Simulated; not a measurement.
## Zr: stiffness from a series of strains

```
CELL_PARAMETERS angstrom
3.23200 0.00000 0.00000
-1.61600 2.79899 0.00000
0.00000 0.00000 5.14700
ATOMIC_POSITIONS crystal
Zr 0.33333 0.66667 0.25000
Zr 0.66667 0.33333 0.75000
```

Atoms are numbered in the order listed.

The geometry is COD entry 9008523, unchecked; take it as a test cell.

All numbers below come from DFT, PBEsol, all-electron LAPW, scalar-relativistic.

Sampling and basis: a Γ-centred 13×13×7 k mesh, Fermi–Dirac smearing of 0.08 eV, basis error target 1 meV/atom, no spin polarisation.

The strain is applied along the Cartesian axes of the cell as listed (γ is the engineering shear, twice εxy = εyz = εzx). Fractional coordinates are held (clamped ions).

σ is the change of stress from the unstrained cell, whose pressure is -3.25 GPa (positive in compression); in σ tension is positive, so slopes are stress–strain coefficients at that pressure. In a metal the k mesh adds noise.

Only quantities that a quadratic follows smoothly over the whole series are listed; rougher ones are left out.

```csv
γ,σxy (GPa),σyz (GPa)
-0.0300,-1.40,-0.78
-0.0200,-0.92,-0.51
-0.0100,-0.45,-0.24
0.0000,0.00,0.00
0.0100,0.43,0.22
0.0300,1.21,0.60
```

**Question.** Fit the series and read off the stiffness at zero strain.

**Answer.** Least-squares fits y = p0 + p1 x + p2 x² to the rows give σxy (GPa): p1 = 43.6, p2 = -110; σyz (GPa): p1 = 23.1, p2 = -100.

**Question.** One run, at γ = 0.0200, is withheld. Predict its row.

**Answer.** The fits give 0.83, 0.42; the run gave 0.83, 0.42.

Timing: 7 timed runs behind this (inputs of 2 atoms) took 59 to 78 s of wall time each (median 74 s), on one thread of Arm Neoverse N1 or Intel Xeon Platinum 8488C (Sapphire Rapids). Launch command: `dft run input.yaml --threads 1 --pin off --max-ram 3072MiB --backend cpu --events-out ev --progress --plain --runs-dir out`. The hosts were shared with other jobs. The program was a development build.
